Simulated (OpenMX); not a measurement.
# WC (Qusongite) (P-6m2) in OpenMX: further runs

The runs below take WC (Qusongite) through band structure, with PBE.

Everything below comes from runs of OpenMX 3.8.5. Logs are shortened: lines on timing, memory, paths and dates and some standing lists are left out, and cuts for length are marked.

## (1) Starting point

The structure is hexagonal, space group P-6m2 (No. 187). Conventional cell: a = 2.907 Å, b = 2.907 Å, c = 2.837 Å, α = 90.00°, β = 90.00°, γ = 120.00°. W (site symmetry -6m2) is surrounded by 6 C at 2.20 Å. C (site symmetry -6m2) is surrounded by 6 W at 2.20 Å.

## (2) Band structure, PBE, non-collinear spin, zero start

WC.dat reads:

```
System.CurrrentDirectory             ./
System.Name                          WC
DATA.PATH                            ./DFT_DATA13
level.of.stdout                      1
level.of.fileout                     1
Species.Number                       2
<Definition.of.Atomic.Species
  W   W7.0-s3p2d2f1          W_PBE13
  C   C6.0-s2p2d1            C_PBE13
Definition.of.Atomic.Species>

Atoms.Number                         2
Atoms.SpeciesAndCoordinates.Unit     FRAC
<Atoms.SpeciesAndCoordinates
    1  W     0.0000000000    0.0000000000    0.0000000000   6.000  6.000     0.00    0.00    0.00    0.00  0  off
    2  C     0.6666666667    0.3333333333    0.5000000000   2.000  2.000     0.00    0.00    0.00    0.00  0  off
Atoms.SpeciesAndCoordinates>

Atoms.UnitVectors.Unit               Ang
<Atoms.UnitVectors
     2.9065000000    0.0000000000    0.0000000000
    -1.4532500000    2.5171028361    0.0000000000
     0.0000000000    0.0000000000    2.8366000000
Atoms.UnitVectors>

scf.XcType                           GGA-PBE
scf.SpinPolarization                 nc
scf.ElectronicTemperature            580.226
scf.energycutoff                     400.0
scf.maxIter                          100
scf.EigenvalueSolver                 band
scf.Kgrid                            7 7 5
scf.Mixing.Type                      rmm-diisk
scf.Init.Mixing.Weight               0.05
scf.Min.Mixing.Weight                0.001
scf.Max.Mixing.Weight                0.3
scf.Mixing.History                   25
scf.Mixing.StartPulay                8
scf.criterion                        1.0e-7
MD.Type                              nomd
Band.dispersion                      on
Band.Nkpath                          9
<Band.kpath
   15   0.000000  0.000000  0.000000    0.500000  0.000000  0.000000  G M
    9   0.500000  0.000000  0.000000    0.333333  0.333333  0.000000  M K
   17   0.333333  0.333333  0.000000    0.000000  0.000000  0.000000  K G
   13   0.000000  0.000000  0.000000    0.000000  0.000000  0.500000  G A
   15   0.000000  0.000000  0.500000    0.500000  0.000000  0.500000  A L
    9   0.500000  0.000000  0.500000    0.333333  0.333333  0.500000  L H
   17   0.333333  0.333333  0.500000    0.000000  0.000000  0.500000  H A
   13   0.500000  0.000000  0.500000    0.500000  0.000000  0.000000  L M
   13   0.333333  0.333333  0.000000    0.333333  0.333333  0.500000  K H
Band.kpath>
```

Potentials or basis: OpenMX 2013 PBE set, W7.0-s3p2d2f1, C6.0-s2p2d1, grid cutoff 400 Ry.

Run with:

```sh
$ openmx WC.dat -nt 1 > WC.std
```

WC.out:

```text
Required cutoff energy (Ryd) for 3D-grids = 400.0000
      Used cutoff energy (Ryd) for 3D-grids = 392.5931, 392.5931, 420.7673
  Num. of grids of a-, b-, and c-axes = 30, 30, 35

  Num.Grid1.    30
  Num.Grid2.    30
  Num.Grid3.    35

  Cell_Volume =    140.044446733288 (Bohr^3)
  GridVol     =      0.004445855452 (Bohr^3)
  Cell vectors (bohr) of the grid cell (gtv)
    gtv_a =  0.183082952860,  0.000000000000,  0.000000000000
    gtv_b = -0.091541476430,  0.158554488177,  0.000000000000
    gtv_c =  0.000000000000,  0.000000000000,  0.153154192549
    |gtv_a| =  0.183082952860
    |gtv_b| =  0.183082952860
    |gtv_c| =  0.153154192549

***********************************************************

***********************************************************
                  SCF history at MD= 1
***********************************************************

   SCF=   1  NormRD=  1.000000000000  Uele= -13.176396754972
   SCF=   2  NormRD=  1.978053024738  Uele= -13.192477802886
   SCF=   3  NormRD=  1.943622419851  Uele= -13.195766539321
   SCF=   4  NormRD=  1.067938642877  Uele= -13.293597798741
   SCF=   5  NormRD=  0.690138217605  Uele= -13.386097402365
   SCF=   6  NormRD=  0.456161284498  Uele= -13.442965969159
   SCF=   7  NormRD=  0.305015181573  Uele= -13.476478213463
   SCF=   8  NormRD=  0.118933059800  Uele= -13.496152577832
   SCF=   9  NormRD=  0.009428993396  Uele= -13.527031124732
   SCF=  10  NormRD=  0.000389969425  Uele= -13.523759816243
   SCF=  11  NormRD=  0.000547123651  Uele= -13.523656973857
   SCF=  12  NormRD=  0.000042380611  Uele= -13.523727260741
   SCF=  13  NormRD=  0.000002634578  Uele= -13.523718159531
   SCF=  14  NormRD=  0.000000386198  Uele= -13.523718213340

***********************************************************
        Total energy (Hartree) at MD = 1
***********************************************************

  Uele.        -13.523718213340

  Ukin.         21.996324075521
  UH0.        -981.306136786598
  UH1.           0.025597057545
  Una.         -22.865031250543
  Unl.          -0.837330501671
  Uxc0.         -8.697660739028
  Uxc1.         -8.697660739028
  Ucore.       940.593757516762
  Uhub.          0.000000000000
  Ucs.           0.000000000000
  Uzs.           0.000000000000
  Uzo.           0.000000000000
  Uef.           0.000000000000
  UvdW           0.000000000000
  Utot.        -59.788141367041

  Note:
[... 19 lines left out ...]
  (see also PRB 72, 045121(2005) for the energy contributions)

  Chemical potential (Hartree)      -0.202046972499

***********************************************************
           Eigenvalues (Hartree) of SCF KS-eq.
***********************************************************

   Chemical Potential (Hatree) =  -0.20204697249911
   Number of States            =  15.99999999999991
   Eigenvalues

   kloop=0
   k1=  -0.42857 k2=  -0.42857 k3=  -0.40000

    1   -1.60575576885252
    2   -1.60575576885252
    3   -1.60525269192572
    4   -1.60525269192572
    5   -1.58844442426681
    6   -1.58844442426681
[... 57 lines left out ...]
   29    0.44313071921807
   30    0.44313071921807
   [... 48 higher levels ...]

   [... 120 further k-points ...]

   kloop=122
[... 82 lines left out ...]
              total=    16.00000 ideal(neutral)=    16.00000

  Decomposed Mulliken populations

    1    W          Up spin      Down spin     Sum           Diff           Angles(Deg)
            multiple
  s           0    0.277095655  0.277095655   0.554191309   0.000000000    90.0000    0.0000
   sum over m      0.277095655  0.277095655   0.554191309   0.000000000
  s           1    0.017611736  0.017611736   0.035223472   0.000000000    90.0000    0.0000
   sum over m      0.017611736  0.017611736   0.035223472   0.000000000
  s           2   -0.002148332 -0.002148332  -0.004296664   0.000000000    90.0000    0.0000
   sum over m     -0.002148332 -0.002148332  -0.004296664   0.000000000
   sum over m+mul  0.292559059  0.292559059   0.585118118   0.000000000
  px          0    0.994285110  0.994285110   1.988570219   0.000000000    90.0000    0.0000
  py          0    0.994288776  0.994288776   1.988577552   0.000000000    90.0000    0.0000
  pz          0    0.993582258  0.993582258   1.987164516   0.000000000    90.0000    0.0000
   sum over m      2.982156144  2.982156144   5.964312287   0.000000000
  px          1    0.147637818  0.147637818   0.295275637   0.000000000    90.0000    0.0000
  py          1    0.147567058  0.147567058   0.295134116   0.000000000    90.0000    0.0000
  pz          1    0.154454422  0.154454422   0.308908844   0.000000000    90.0000    0.0000
   sum over m      0.449659299  0.449659299   0.899318597   0.000000000
   sum over m+mul  3.431815442  3.431815442   6.863630885   0.000000000
  d3z^2-r^2   0    0.490586011  0.490586011   0.981172022   0.000000000    52.5039  205.0726
  dx^2-y^2    0    0.460553286  0.460553286   0.921106571   0.000000000    88.0523  248.8498
  dxy         0    0.461996086  0.461996086   0.923992172   0.000000000    90.0000    0.0000
  dxz         0    0.406718482  0.406718482   0.813436963   0.000000000    90.0000    0.0000
  dyz         0    0.406640320  0.406640320   0.813280640   0.000000000    90.0000    0.0000
   sum over m      2.226494184  2.226494184   4.452988368   0.000000000
  d3z^2-r^2   1   -0.019713193 -0.019713193  -0.039426386   0.000000000    90.0000    0.0000
  dx^2-y^2    1   -0.013922395 -0.013922395  -0.027844791   0.000000000    90.0000    0.0000
  dxy         1   -0.013804380 -0.013804380  -0.027608760   0.000000000    90.0000    0.0000
  dxz         1   -0.004373958 -0.004373958  -0.008747917   0.000000000    90.0000    0.0000
  dyz         1   -0.004364695 -0.004364695  -0.008729390   0.000000000    90.0000    0.0000
   sum over m     -0.056178622 -0.056178622  -0.112357244   0.000000000
   sum over m+mul  2.170315562  2.170315562   4.340631125   0.000000000
  f5z^2-3r^2  0    0.033863811  0.033863811   0.067727622   0.000000000    90.0000    0.0000
  f5xz^2-xr^2 0    0.045993957  0.045993957   0.091987915   0.000000000    90.0000    0.0000
  f5yz^2-yr^2 0    0.045996890  0.045996890   0.091993780   0.000000000    90.0000    0.0000
  fzx^2-zy^2  0    0.050912658  0.050912658   0.101825316   0.000000000    90.0000    0.0000
  fxyz        0    0.050936822  0.050936822   0.101873645   0.000000000    90.0000    0.0000
  fx^3-3*xy^2 0    0.030640096  0.030640096   0.061280193   0.000000000    90.0000    0.0000
  f3yx^2-y^3  0    0.041355454  0.041355454   0.082710909   0.000000000    90.0000    0.0000
   sum over m      0.299699690  0.299699690   0.599399379   0.000000000
   sum over m+mul  0.299699690  0.299699690   0.599399379   0.000000000

    2    C          Up spin      Down spin     Sum           Diff           Angles(Deg)
            multiple
  s           0    0.486365065  0.486365065   0.972730130   0.000000000    90.0000    0.0000
   sum over m      0.486365065  0.486365065   0.972730130   0.000000000
  s           1    0.009795637  0.009795637   0.019591273   0.000000000    90.0000    0.0000
   sum over m      0.009795637  0.009795637   0.019591273   0.000000000
   sum over m+mul  0.496160702  0.496160702   0.992321403   0.000000000
  px          0    0.423211392  0.423211392   0.846422784   0.000000000   115.4703   31.0977
  py          0    0.423361466  0.423361466   0.846722933   0.000000000    90.0000    0.0000
  pz          0    0.424488831  0.424488831   0.848977663   0.000000000    90.0000    0.0000
   sum over m      1.271061690  1.271061690   2.542123379   0.000000000
  px          1    0.001503910  0.001503910   0.003007819   0.000000000    90.0000    0.0000
  py          1    0.001514748  0.001514748   0.003029495   0.000000000    90.0000    0.0000
  pz          1    0.000864844  0.000864844   0.001729689   0.000000000    90.0000    0.0000
   sum over m      0.003883502  0.003883502   0.007767003   0.000000000
   sum over m+mul  1.274945191  1.274945191   2.549890383   0.000000000
  d3z^2-r^2   0    0.007466411  0.007466411   0.014932822   0.000000000    90.0000    0.0000
  dx^2-y^2    0    0.006722760  0.006722760   0.013445520   0.000000000    90.0000    0.0000
  dxy         0    0.006728525  0.006728525   0.013457050   0.000000000    90.0000    0.0000
  dxz         0    0.006804536  0.006804536   0.013609072   0.000000000    90.0000    0.0000
  dyz         0    0.006782122  0.006782122   0.013564245   0.000000000    90.0000    0.0000
   sum over m      0.034504354  0.034504354   0.069008708   0.000000000
   sum over m+mul  0.034504354  0.034504354   0.069008708   0.000000000

***********************************************************
                     Orbital moments
***********************************************************

   Total Orbital Moment (muB)   0.000000012   Angles  (Deg) 90.000383229  60.000774863

          Orbital moment (muB)   theta (Deg)  phi (Deg)
    1    W   0.00000            90.00028   60.00054
    2    C   0.00000            90.00063  239.99842

  Decomposed Orbital Moments

    1    W         Orbital Moment(muB)    Angles (Deg)
            multiple
  s           0    0.000000000           90.0000    0.0000
   sum over m      0.000000000           90.0000    0.0000
  s           1    0.000000000           90.0000    0.0000
   sum over m      0.000000000           90.0000    0.0000
  s           2    0.000000000           90.0000    0.0000
   sum over m      0.000000000           90.0000    0.0000
  px          0    0.000000000            1.9176   90.0000
  py          0    0.000000000          178.8943   -0.0002
  pz          0    0.000000000           90.0000   60.0252
   sum over m      0.000000000           90.0057   60.0292
  px          1    0.000000000          133.9359  -90.0000
  py          1    0.000000000           30.9327  180.0000
  pz          1    0.000000000           90.0000  239.9978
   sum over m      0.000000000           89.9998  239.9976
  d3z^2-r^2   0    0.000000001           90.0000  239.9980
  dx^2-y^2    0    0.000000070           93.8900  177.3890
  dxy         0    0.000000074           86.3037    2.4805
  dxz         0    0.000000058           88.8390    2.5529
  dyz         0    0.000000054           91.2316  176.6018
   sum over m      0.000000013           90.0002   60.0006
  d3z^2-r^2   1    0.000000000           90.0000   60.0126
  dx^2-y^2    1    0.000000014           69.9874   -0.4935
  dxy         1    0.000000014          109.8311  180.4886
  dxz         1    0.000000003          113.1713   -2.7867
  dyz         1    0.000000003           68.0119  182.9673
   sum over m      0.000000001           90.0015  240.0016
  f5z^2-3r^2  0    0.000000000           90.0000   60.0021
  f5xz^2-xr^2 0    0.000000003           89.9999  176.8009
  f5yz^2-yr^2 0    0.000000003           89.9999    1.0765
  fzx^2-zy^2  0    0.000000003           90.0000   -0.8606
  fxyz        0    0.000000003           90.0000  179.4835
  fx^3-3*xy^2 0    0.000000000           90.0039  239.9969
  f3yx^2-y^3  0    0.000000000           90.0131  240.0095
   sum over m      0.000000000           90.0004   59.9981

    2    C         Orbital Moment(muB)    Angles (Deg)
            multiple
  s           0    0.000000000           90.0000    0.0000
   sum over m      0.000000000           90.0000    0.0000
  s           1    0.000000000           90.0000    0.0000
   sum over m      0.000000000           90.0000    0.0000
  px          0    0.000000000           90.0014  270.0000
  py          0    0.000000000           89.9973  180.0000
  pz          0    0.000000000           90.0000  239.9986
   sum over m      0.000000001           89.9999  239.9986
  px          1    0.000000000           90.0191  270.0000
  py          1    0.000000000           90.4625  180.0000
  pz          1    0.000000000           90.0000  239.7993
   sum over m      0.000000000           90.1246  239.7993
  d3z^2-r^2   0    0.000000000           90.0000   60.0065
  dx^2-y^2    0    0.000000011           90.0000   -0.8125
  dxy         0    0.000000011           90.0000  180.7994
  dxz         0    0.000000011           90.0000  180.7225
  dyz         0    0.000000011           90.0000   -0.8119
   sum over m      0.000000001           89.9999  240.0003

***********************************************************
       xyz-coordinates (Ang) and forces (Hartree/Bohr)
***********************************************************

<coordinates.forces
  2
    1     W     0.00000   0.00000   0.00000   0.000083280182  0.000773411369  0.000000000000
    2     C     1.45325   0.83903   1.41830  -0.000083438272 -0.000773320723 -0.000000000000
coordinates.forces>

***********************************************************
       Fractional coordinates of the final structure
***********************************************************

     1      W     0.00000000000000   0.00000000000000   0.00000000000000
     2      C     0.66666666670000   0.33333333330000   0.50000000000000
```

Wall time 2.9 min (1 thread of AMD EPYC 9R45 (Zen 5), shared host); peak memory 0.86 GiB.

Results:

| Quantity | Value |
| --- | --- |
| Free energy | -1626.9223 eV |
| Largest force | 0.040 eV/Å |
| Band gap along the path | none (metal or under the smearing width) |
| Net moment | 0.00 μB per cell |

Forces on the atoms (eV/Å):
```
W    0.004  0.040  0.000
C   -0.004 -0.040  0.000
```

Levels at the corners of the path, in eV from the Fermi level:
```
point  band 12  band 13  band 14  band 15  band 16  band 17  band 18  band 19  band 20  band 21
    Γ    -3.41    -3.40    -3.40     0.02     0.02     3.10     3.10     3.10     3.10     5.58
    M    -3.74    -3.64    -3.64    -0.55    -0.55     2.20     2.20     4.44     4.44     4.83
    K    -4.53    -3.59    -3.59     0.48     0.48     0.86     0.86     1.92     1.92     3.06
    Γ    -3.41    -3.40    -3.40     0.02     0.02     3.10     3.10     3.10     3.10     5.58
    A    -2.15    -2.14    -2.14    -0.67    -0.67    -0.65    -0.65     3.52     3.52     4.33
    L    -4.41    -4.19    -4.19     0.35     0.35     4.33     4.33     5.20     5.20     6.54
    H    -5.44    -1.58    -1.58    -0.66    -0.66     4.28     4.28     6.29     6.29     7.55
  A|L    -2.15    -2.14    -2.14    -0.67    -0.67    -0.65    -0.65     3.52     3.52     4.33
  M|K    -3.74    -3.64    -3.64    -0.55    -0.55     2.20     2.20     4.44     4.44     4.83
    H    -5.44    -1.58    -1.58    -0.66    -0.66     4.28     4.28     6.29     6.29     7.55
```

Caveat: the k mesh is coarse (spacing up to 0.44 Å⁻¹), so the values aren't converged; spin-orbit coupling is left out, which moves the levels of the heavy elements; the basis of atomic orbitals isn't converged, which shifts pressures, moduli and gaps.

[end of part 1 of 2]
